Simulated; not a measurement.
# CuNiAu (P3m1): equation of state, part 2 of 2

### 7 Single point, PBEsol, collinear spin, ferromagnetic start, 14.35 Å³/atom (volume scaled by 1.04)

input.yaml reads:

```yaml
crystal:
  lattice:
    - [2.7819563031, 0.0, 0.0]
    - [-1.3909781515, 2.4092448306, 0.0]
    - [0.0, 0.0, 6.4244226216]
  atoms:
    - { symbol: Au, position: [0.3333333333, 0.6666666667, 0.997856] }
    - { symbol: Cu, position: [0.0, 0.0, 0.350923], spin: 0.6 }
    - { symbol: Ni, position: [0.6666666667, 0.3333333333, 0.651221], spin: 1.0 }
hamiltonian:
  xc: pbesol
  pseudopotentials: { kind: paw }
magnetization:
  spin_polarized: true
kpoints:
  mp_grid: { grid: [11, 11, 4] }
scf:
  occupations: { method: fermi_dirac, width: 0.05 }
output:
  forces: true
  stress: true
  eigenvalues: true
```

Potentials or basis: built-in PAW.

Command:

```
dft run input.yaml --threads 2 --pin off --max-ram 5632MiB --backend cpu --events-out ev --progress --plain --runs-dir out
```

Output:

```text
Warning: RAYON_NUM_THREADS=2 ignored (pool sized by the plan → 2); use --threads N
Engine: dft, aarch64-unknown-linux-gnu
Pseudopotentials: kind: paw
Pseudopotential: Au, paw, valence charge 19, recommended cutoff 420 eV (normal), Au.paw
Pseudopotential: Cu, paw, valence charge 19, recommended cutoff 420 eV (normal), Cu.paw
Pseudopotential: Ni, paw, valence charge 18, recommended cutoff 420 eV (normal), Ni.paw
Functional definition: PBEsol
  exchange = pbesol_x
  correlation = pbesol_c
Crystal: 3 atoms, lattice volume = 43.059 Å³
Basis set: ecut = 420 eV, 861 PW (Γ), exchange–correlation on 40×40×90 points (8 copies of the dense FFT grid, shifted against one another)
Bands: 35, of which v1, the nominal top of the filled ones, is band 28 counted from 1 (27 counted from 0)
Symmetry: 6 space group operations
Space group: P3m1 (ITA 156), of the structure as read, at distance tolerance 3.5e-5 Å
Magnetic group: BNS 156.49 (UNI 1279), of the structure as read, at distance tolerance 3.5e-5 Å
k-points: 58 of 484 (time reversal used)
Non-local potential: Au, projectors of the file, l = 0: 3, l = 1: 2, l = 2: 2, l = 3: 1
Non-local potential: Cu, projectors of the file, l = 0: 3, l = 1: 2, l = 2: 3, l = 3: 1
Non-local potential: Ni, projectors of the file, l = 0: 3, l = 1: 2, l = 2: 3, l = 3: 1
PAW form: soft (Blöchl's): semilocal exchange-correlation on the pseudo side does not see the compensation charge
PAW frozen core: Au, regenerated for the run's functional, and the local potential with it (the file was generated under x = pbe(κ = 0.804, μ = 0.2195149727645171), c = pbe(β = 0.06672455060314922))
PAW frozen core: Cu, regenerated for the run's functional, and the local potential with it (the file was generated under x = pbe(κ = 0.804, μ = 0.2195149727645171), c = pbe(β = 0.06672455060314922))
PAW frozen core: Ni, regenerated for the run's functional, and the local potential with it (the file was generated under x = pbe(κ = 0.804, μ = 0.2195149727645171), c = pbe(β = 0.06672455060314922))
PAW one-centre angular grid: Au, 590 points (default); XC on 64 Gauss nodes
PAW one-centre angular grid: Cu, 590 points (default); XC on 64 Gauss nodes
PAW one-centre angular grid: Ni, 590 points (default); XC on 64 Gauss nodes
Initial density: superposition of atomic densities (chi_scale 0.1, normalization cell, long waves kept (reshape's long-wave potential 0.30 eV rms))
[... 28 lines left out ...]
SCF 1 converged in 22 iterations: F = -25400.331789 eV  dr2 = 3.55e-8
Initial density: read from a saved state, or passed on in memory by an earlier SCF of this step, an earlier step, the calling program or the single point that the run made first
Starting moments: Σ|m| = 1.6 μB on 2 of 3 sites; this step starts from the density that it was given
Initial wavefunctions: those read from a saved state, or passed on in memory by an earlier step or the calling program
iter 1 solved again at ethr=6.34e-11 eV; its pass at ethr=1.79e-6 eV (dr2=3.55e-8 eV) is discarded
SCF iter   1: F=—  HF=-25400.331790 eV  |F-HF|=—  |Δ(HF+E_count)|=         —  Δρ=4.59e-6 (↑4.59e-6 ↓4.38e-6)  dr2=3.55e-8  dr2_m=4.32e-12  M=-0.000 μB ∫|m|=0.000 μB  ethr=6.34e-11  ⟨swp⟩=1.0  Hψ=18508  notcnv=0
preconditioner: auto → Kerker (q_TF=auto, 2.850 Å⁻¹)  [metal: Δε(μ)=0.034 eV  Ē_g=10.226 eV  σ=0.050 eV  W_gap=0.17  n_scr=22 (ndim 8)  ℏωp=32.0 eV  f_vac=0.000  D(μ)=1.83/eV (n_scr^D=10)]
spin=Collinear: Kerker preconditioning applied to the charge; magnetization (m = ρ↑ − ρ↓) channel mixes plain (no charge-response kernel on spin).
SCF iter   2: F=—  HF=-25400.335233 eV  |F-HF|=—  |Δ(HF+E_count)|=   3.44e-3  Δρ=1.19e-2 (↑2.94e-3 ↓1.19e-2)  dr2=1.02e-1  dr2_m=1.21e-2  M=0.274 μB ∫|m|=0.367 μB  ethr=1.79e-6  ⟨swp⟩=1.4  Hψ=16830  notcnv=0
SCF iter   3: F=—  HF=-25400.331374 eV  |F-HF|=—  |Δ(HF+E_count)|=   3.86e-3  Δρ=1.87e-3 (↑7.45e-4 ↓1.87e-3)  dr2=2.64e-3  dr2_m=4.77e-4  M=0.161 μB ∫|m|=0.222 μB  ethr=1.79e-6  ⟨swp⟩=1.9  Hψ=11576  notcnv=0
an SCF towards Hund's moment on open shells that bore less, with the run's symmetry operations kept, reached no lower state that the run goes on to. This is no proof of a minimum
at 2 of the mixer's solves, the last at iteration 17, it left a direction of its history that read negative out of its fit and stepped the other way along it
WARN: the starting moments were not kept: the SCF closed with an absolute magnetisation of 3.8e-5 μB, where they sum to 1.6 μB in size (2 sites). That is at most 0.1 of that sum. Measured as dr2_m measures the in/out step, that magnetisation stands 3.2e-9 eV from none, at or under the dr2_threshold of 1.0e-7 eV: it is no larger than a step whose dr2_m would equal this threshold. The system may hold no moment; this SCF shows only that its start led to no more than that. To try another start: raise the starting moments (crystal.atoms[].spin, magnetization.per_species, magnetization.initial_magnetization, or on a non-collinear deck that types none of these the spinor_matrix: blocks that start its atoms; where the total moment is fixed, keep their sum and leave initial_magnetization as it is; typed ones take the place of any that the run laid by itself, positive ones on a crystal's lanthanoids without a Hubbard term where scf.initial_density.shell_occupations: [] is typed) or, if the notice of its spin-set hold's release reads "site moments contracting" or "site moments show no strong build", lengthen the hold (scf.mixing.spin_hold: { on: { confirm: 4 } }). Each may lead to a state that holds a moment. A second SCF, from the converged charge density, with the starting moments and any scf.initial_density.shell_occupations laid on it anew, would have followed, and was not run: the deck does not ask for one (magnetization.retry_lost_moments is false, the default). To let it run, set magnetization.retry_lost_moments: true and run the deck again, where that key's refused combinations let it; where memory then withholds it, that run's warning says so.
SCF converged after 22 iterations
Magnetization: -0.0000 μB (28.0000 up, 28.0000 down)
Absolute magnetization: 0.0000 μB (∫|ρ↑−ρ↓|, with the PAW one-centre terms)
Spin contamination: 0.0000 ħ² per cell (⟨S²⟩ above its minimum at these occupations)
Per-site moments (μB) at R_I (Å): [(8.282451001990016e-7, 1.132609351182515), (8.383249886102563e-7, 1.0355091069814992), (-3.30482818265984e-5, 1.0355091069814992)]
Free energy (F): -25400.331789 eV
Harris-Foulkes:  -25400.331790 eV  (|F-HF|=3.38e-8)
Internal energy: -25400.315638 eV  (E = F + TS)
E sigma→0 (E₀):  -25400.323714 eV
Entropy (-TS):   -0.016152 eV (-5.384 meV/atom)
Fermi energy:    16.698201 eV
--- Per-component energies (eV) ---
  E_band       = -928.656277
  E_kinetic    = 1184.411300
  E_local      = -9819.144901  (includes V_loc(G=0)·N_el)
  E_nonlocal   = 1112.948122
  E_hartree    = 4218.852249
  E_xc         = -397.327394
  E_vxc        = -495.660394  (∫ρ·V_xc dr)
  E_paw        = -12793.552105  (= ΣΔE_a)
  E_vpaw       = -1348.912044  (= ΣTr[D̂ρ^β])
  E_aug_tail   = 0.002087  (compensation charges beyond the density's cutoff)
  E_ewald      = -8907.217967
  E_core_change = 0.712970  (= ΣΔE_core)
  E_smearing   = -0.016152  (= −TS)
  E_closure    = 0.000000  (closes the sum)
  Σ components = -25400.331789   (vs F -25400.331789, Δ=0.00e0)
--- Forces (eV/Å), atoms counted from 1 ---
  atom   1  Au     0.00000000     0.00000000    -0.04302960
  atom   2  Cu     0.00000000    -0.00000000     0.01045780
  atom   3  Ni     0.00000000     0.00000000     0.03272047
  max |Σ_I F_I| component: 1.49e-4 eV/Å
--- Stress (GPa, compression-positive) ---
      -12.312437       0.000000      -0.000000
        0.000000     -12.312437       0.000000
       -0.000000      -0.000000     -12.312489
  P = ⅓ Tr σ = -12.3125 GPa (-123.125 kbar)
--- Band table (eV; the first three rows and the last of 116) ---
  k-point 0 ↑: bands = ["-95.0592", "-88.9286", "-85.4750", "-52.6194", "-52.5564", "-52.5564", "-46.0120", "-46.0084", "-46.0084", "-40.3144", "-40.1988", "-40.1988", "7.4600", "9.8284", "12.0895", "12.0895", "12.1268", "13.2077", "13.6775", "13.6775", "14.2995", "14.4506", "14.4506", "14.8632", "14.8632", "15.4757", "15.7498", "15.7498", "16.3305", "16.3305", "25.9890", "26.5472", "32.1683", "35.5006", "35.5006"]
  k-point 1 ↑: bands = ["-95.0592", "-88.9286", "-85.4750", "-52.6194", "-52.5564", "-52.5564", "-46.0120", "-46.0084", "-46.0084", "-40.3144", "-40.1988", "-40.1988", "7.5993", "9.7529", "11.2857", "12.0900", "12.0900", "13.5450", "13.7098", "13.7098", "14.4463", "14.4463", "14.7882", "14.7882", "14.9119", "15.7631", "15.7631", "15.8316", "16.3681", "16.3681", "23.0971", "29.7255", "32.1434", "35.0520", "35.0520"]
  k-point 2 ↑: bands = ["-95.0592", "-88.9286", "-85.4750", "-52.6194", "-52.5564", "-52.5564", "-46.0120", "-46.0084", "-46.0084", "-40.3144", "-40.1988", "-40.1988", "7.7725", "9.6160", "10.8169", "12.0905", "12.0905", "13.6193", "13.7469", "13.7469", "14.4333", "14.4333", "14.7225", "14.7225", "15.1044", "15.7716", "15.7716", "16.4053", "16.4053", "16.7602", "21.4335", "31.9922", "32.1198", "34.7996", "34.7996"]
  k-point 57 ↓: bands = ["-95.0563", "-88.9130", "-85.4699", "-52.6156", "-52.5798", "-52.5742", "-46.0461", "-46.0371", "-46.0057", "-40.4028", "-40.3537", "-40.2797", "11.1880", "11.4165", "11.8510", "12.2728", "12.2930", "13.7065", "13.7879", "14.1517", "14.2949", "14.6001", "15.5050", "15.7574", "15.8303", "15.9740", "16.3752", "19.2965", "19.8728", "20.2435", "20.6503", "22.1722", "22.8441", "27.1767", "27.2401"]
```

Wall time 46 s (2 threads of Arm Neoverse V1, shared host); peak memory 0.76 GiB.

Results:

```
Free energy            : -25400.3318 eV
Pressure               : -12.3 GPa
Largest force          : 0.043 eV/Å
Band gap on the k mesh : none (metal or under the smearing width)
Net moment             : 0.00 μB per cell
Absolute moment        : 0.00 μB per cell
```

Caveat: the PAW data sets come from PBE, with cores solved anew for the run's functional, which leaves a small shift of forces and pressure; the starting moments weren't kept.

### 8 Single point, PBEsol, collinear spin, ferromagnetic start, 14.63 Å³/atom (volume scaled by 1.06)

Changes to input.yaml since step 7:

```diff
@@ -2,5 +2,5 @@
   lattice:
-    - [2.7819563031, 0.0, 0.0]
-    - [-1.3909781515, 2.4092448306, 0.0]
-    - [0.0, 0.0, 6.4244226216]
+    - [2.7996762477, 0.0, 0.0]
+    - [-1.3998381239, 2.4245907528, 0.0]
+    - [0.0, 0.0, 6.4653436142]
   atoms:
```

Command:

```
dft run input.yaml --threads 2 --pin off --max-ram 5632MiB --backend cpu --events-out ev --progress --plain --runs-dir out
```

Run time: 1.8 min. Hardware: 2 threads of Arm Neoverse V1, shared host; peak memory 0.83 GiB.

It converged, with:

- Free energy: -25400.2627 eV
- Pressure: -14.4 GPa
- Largest force: 0.055 eV/Å
- Band gap on the k mesh: none (metal or under the smearing width)
- Net moment: 0.00 μB per cell
- Absolute moment: 0.00 μB per cell

Caveat: the PAW data sets come from PBE, with cores solved anew for the run's functional, which leaves a small shift of forces and pressure; the starting moments weren't kept.

### 9 Equation of state, PBEsol, collinear spin, ferromagnetic start

Potentials or basis: built-in PAW.

This step only gathers the single runs of the series.

What came out:

| Item | Value |
| --- | --- |
| Equilibrium volume | 13.21 Å³/atom |
| Bulk modulus at fixed shape and positions | 184 GPa |
| Pressure derivative of the bulk modulus | 5.3 |

Energy against volume, from the lowest point:
```
volume (Å³/atom)  energy (meV/atom)
          12.973               2.37
          13.249               0.00
          13.525               4.13
          13.801              13.97
          14.077              28.81
          14.353              48.03
          14.629              71.07
```

Caveat: the cell was scaled at fixed shape and fractional positions, which overstates the stiffness of a crystal with free parameters, most of all of layers and chains. Spin-orbit coupling is left out, which matters for the levels of Au.
